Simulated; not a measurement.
Computed with an electronic-structure code, not measured. Plane-wave DFT: an element X is put into a periodic supercell of the crystal below and the atoms relax. X is one of the candidates, and is told by the neutral defect's formation energy over the elements (uncorrected), its moments where the run had spin, and its relaxed neighbours, eight at most.

```
cell
1.0
     3.9030    0.0000    0.0000
     0.0000    3.9030    0.0000
     0.0000    0.0000    7.0446
Gd Mn Si
2 2 2
Direct
  0.5000 0.0000 0.6673
  0.0000 0.5000 0.3327
  0.0000 0.0000 0.0000
  0.5000 0.5000 0.0000
  0.5000 0.0000 0.1981
  0.0000 0.5000 0.8019
```

- host atoms in supercell: 24
- functional: PBEsol
- wave cutoff: 420 eV
- k mesh: 3, 3, 3
- k shift: 0, 0, 0 mesh steps
- gaussian smearing: 0.05 eV
- start displacement: 0 angstrom
- electrons started on: no chosen atoms
- candidate elements: Na, Al, Sc, Br, Sr, Ba
- found formation energy: 2.789 eV
- found moment change of cell: 3.74 muB
- found absolute moment of cell: 74.69 muB
- found largest move from host sites: 0.199 angstrom
- found added atom moment: 0.01 muB

```csv
supercell vector,supercell times a (host cell vectors),supercell times b (host cell vectors),supercell times c (host cell vectors)
A,0,-2,0
B,-2,0,0
C,1,1,-1
```

```
change element  change kind  change place a (host cell vectors)  change place b (host cell vectors)  change place c (host cell vectors)
             X        on Mn                                  -1                                  -1                                   0
```

| found neighbour element | found neighbour distance (angstrom) |
| --- | --- |
| Si | 2.592 |
| Si | 2.592 |
| Si | 2.592 |
| Si | 2.592 |
| Mn | 2.832 |
| Mn | 2.832 |
| Mn | 2.832 |
| Mn | 2.832 |

Problem. Which element is X?

Solution. Na.

Caveats: Gd without a U keeps its half-filled shell, but its 4f levels lie too near the Fermi level; the atoms kept the symmetry of the start, so a distorted state could lie lower; open f or d shells may hold a state above the lowest; the supercell is small.

Wall time of the runs: PBEsol single point (24 atoms), 24 s; PBEsol cell relaxation (2 runs, 6 atoms), 39 to 43 s each; PBEsol relaxation (24 atoms), 3.8 min. They ran on 8 threads of Intel Xeon Platinum 8259CL (Skylake/Cascade Lake). Launch command: `dft run input.yaml --threads 8 --pin off --max-ram 14336MiB --backend cpu --events-out ev --progress --plain --runs-dir out`. Each time covers all that its run computed. The machines were shared with other jobs. The program was a development build.
